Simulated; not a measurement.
The system is BaO.

```xyz
2
Lattice="0.0000 2.7500 2.7500 2.7500 0.0000 2.7500 2.7500 2.7500 0.0000" Properties=species:S:1:pos:R:3 pbc="T T T"
Ba    0.0000    0.0000    0.0000
O     2.7500    2.7500    2.7500
```

Base run:

* Program: an electronic-structure code
* Functional: PBEsol
* Potentials or basis: all-electron LAPW, non-relativistic
* Cutoff: 197 eV (chosen from the basis error)
* Basis error allowed: 0.001 eV/atom
* k mesh: 8 × 8 × 8
* Occupations: fermi-dirac, width 0.05 eV
* Spin: no spin polarisation

Its results: band gap on the k mesh 1.56 eV, direct; pressure 0.2 GPa.

Question: The run is repeated on the same cell with these changes: potentials or basis from all-electron LAPW, non-relativistic to all-electron PAW datasets made for the crystal. What comes out?

Answer: Band gap on the k mesh 1.86 eV, direct; pressure -0.4 GPa.

Caveats: spin-orbit coupling is left out, which moves the levels of the heavy elements; relativity is left out, which matters for the heavier elements (some runs).

The runs don't all hold the same shells in valence.

Timing: of two timed runs behind this (PBEsol band structure; inputs of 2 atoms), the shorter took 12 s of wall time and the longer 14 s, on one thread of AMD EPYC 7R43 (Zen 3). The hosts were shared, and the program was a development build.
